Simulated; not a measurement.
## Gradients around a point defect in Na2S with Pb replacing Na

Defect: Pb replacing Na, cell charge +1, 24 atoms; a supercell of Na2S (space group Pnma) built from a computed structure from the Materials Project (it need not be an observed phase), with the ions relaxed around the defect (PBE).

Space group Cm (No. 8); a = 14.1279, b = 8.5854, c = 10.9075 Å, β = 130.36°.

| site | Wyckoff | site symmetry | x | y | z |
| --- | --- | --- | --- | --- | --- |
| Na1 | 4b | 1 | 0.5189 | 0.2403 | 0.9288 |
| Pb | 2a | m | 0.2974 | 0.5000 | 0.8226 |
| Na4 | 2a | m | 0.3044 | 0.0000 | 0.8303 |
| Na5 | 2a | m | 0.9704 | 0.0000 | 0.6669 |
| Na6 | 2a | m | 0.9665 | 0.5000 | 0.6615 |
| Na7 | 2a | m | 0.6618 | 0.0000 | 0.4306 |
| Na8 | 2a | m | 0.1605 | 0.0000 | 0.4233 |
| Na9 | 4b | 1 | 0.4490 | 0.2398 | 0.1764 |
| Na11 | 2a | m | 0.7370 | 0.0000 | 0.0784 |
| Na12 | 2a | m | 0.2315 | 0.0000 | 0.0727 |
| Na13 | 4b | 1 | 0.5855 | 0.2525 | 0.5687 |
| Na15 | 4b | 1 | 0.7829 | 0.7609 | 0.3350 |
| S17 | 4b | 1 | 0.1949 | 0.7499 | 0.8894 |
| S19 | 4b | 1 | 0.3069 | 0.2477 | 0.6142 |
| S21 | 2a | m | 0.9475 | 0.0000 | 0.3873 |
| S22 | 2a | m | 0.4407 | 0.0000 | 0.3839 |
| S23 | 2a | m | 0.5622 | 0.0000 | 0.1195 |
| S24 | 2a | m | 0.5441 | 0.5000 | 0.0979 |

One atom of each set is listed; the run and its k-mesh use a cell of 24 atoms with edges of 9.35, 10.91, 8.27 Å.

The numbers come from a DFT calculation (PBE, plane waves and PAW, scalar-relativistic, 420 eV cutoff, Γ-centred 3×3×3 k-points, Fermi–Dirac smearing 0.01 eV, cell charge +1).

V_zz is the principal component of the electric field gradient with the largest magnitude, η = (V_xx − V_yy)/V_zz and C_Q = eQV_zz/h.

Moments used: Q(33S) = -69.40 mb; Q(23Na) = 104.0 mb. A dash for C_Q marks nuclei without such a moment.

The last gradient column comes from a run on the pure host: its own cell of 12 atoms at the same lattice, PBE, 4×7×4 k-points, ions relaxed with PBE. Small differences can come from the two k-meshes.

Task: What gradients do the nuclei at and around the defect feel?

Result: The run is not spin-polarised.

```json
{"site": "Pb", "atoms alike": "1", "distance (Å)": "0.00", "to the next image (Å)": "8.27", "V_zz (10²¹ V/m²)": "-10.80", "η": "0.02", "C_Q (MHz)": "–", "V_zz (η) in the pure host": "Na 0.41 (0.02)"}
{"site": "S24", "atoms alike": "1", "distance (Å)": "2.76", "to the next image (Å)": "7.36", "V_zz (10²¹ V/m²)": "6.93", "η": "0.05", "C_Q (MHz)": "-11.6", "V_zz (η) in the pure host": "0.59 (0.87)"}
{"site": "S17", "atoms alike": "2", "distance (Å)": "2.93", "to the next image (Å)": "5.60", "V_zz (10²¹ V/m²)": "3.73", "η": "0.25", "C_Q (MHz)": "-6.27", "V_zz (η) in the pure host": "0.59 (0.87)"}
{"site": "S19", "atoms alike": "2", "distance (Å)": "3.21", "to the next image (Å)": "6.11", "V_zz (10²¹ V/m²)": "2.09", "η": "0.23", "C_Q (MHz)": "-3.51", "V_zz (η) in the pure host": "0.59 (0.87)"}
{"site": "Na13", "atoms alike": "2", "distance (Å)": "3.25", "to the next image (Å)": "6.58", "V_zz (10²¹ V/m²)": "0.61", "η": "0.88", "C_Q (MHz)": "1.53", "V_zz (η) in the pure host": "-0.59 (0.37)"}
{"site": "Na7", "atoms alike": "1", "distance (Å)": "3.37", "to the next image (Å)": "6.68", "V_zz (10²¹ V/m²)": "-0.62", "η": "0.29", "C_Q (MHz)": "-1.55", "V_zz (η) in the pure host": "-0.59 (0.37)"}
{"site": "Na1", "atoms alike": "2", "distance (Å)": "3.38", "to the next image (Å)": "5.19", "V_zz (10²¹ V/m²)": "-0.74", "η": "0.25", "C_Q (MHz)": "-1.85", "V_zz (η) in the pure host": "-0.59 (0.37)"}
{"site": "Na11", "atoms alike": "1", "distance (Å)": "3.41", "to the next image (Å)": "6.51", "V_zz (10²¹ V/m²)": "-0.64", "η": "0.23", "C_Q (MHz)": "-1.61", "V_zz (η) in the pure host": "-0.59 (0.37)"}
{"site": "Na9", "atoms alike": "2", "distance (Å)": "3.71", "to the next image (Å)": "5.76", "V_zz (10²¹ V/m²)": "0.39", "η": "0.75", "C_Q (MHz)": "0.993", "V_zz (η) in the pure host": "0.41 (0.02)"}
{"site": "S23", "atoms alike": "1", "distance (Å)": "5.22", "to the next image (Å)": "5.22", "V_zz (10²¹ V/m²)": "-0.62", "η": "0.87", "C_Q (MHz)": "1.05", "V_zz (η) in the pure host": "0.59 (0.87)"}
{"site": "Na15", "atoms alike": "2", "distance (Å)": "5.58", "to the next image (Å)": "5.80", "V_zz (10²¹ V/m²)": "0.56", "η": "0.05", "C_Q (MHz)": "1.41", "V_zz (η) in the pure host": "0.41 (0.02)"}
```

The nearest sites are listed, then the nearest (where missing) and the farthest of each element: 11 of 18 sites, with |V_zz| up to 0.74 on the others.

Against the pure host, among the host's own atoms, the gradient tensor moves most on S24 at 2.76 Å, by 6.46 along its most changed direction (V_zz from 0.59 to 6.93); on Na15, the farthest listed (5.58 Å), it moves by 0.28. On S17, Na13 and S23 the largest value lies along another axis than in the host, so the two V_zz can't be compared directly.

The impurity has 5 S at 2.76–3.21 Å.

The defect repeats with the cell of 24 atoms, so it feels its images. S23 and Na15 lie about as near to a second image as to the first, so V_zz and η there (zeros too) aren't those beside a lone defect. The relaxation keeps the site symmetry m of the start, so the impurity can move only within its mirror plane; a start off the site could end lower. A uniform background compensates the cell's charge. Spin–orbit coupling is left out, which by the program's warning shifts gradients at and beside Pb by some per cent, and by up to a factor of two. Where η is near 1 the sign of V_zz means little.

Cost: of two timed runs behind this (inputs of 12 to 24 atoms), the shorter took 99 s of wall time and the longer 5.7 min, on one thread of Arm Neoverse N1 or Intel Xeon Platinum 8259CL (Skylake/Cascade Lake). Launch command: `dft run input.yaml --threads 1 --pin off --max-ram 3072MiB --backend cpu --events-out ev --progress --plain --runs-dir out`. The machines were shared, so the times are rough. The program was a development build.
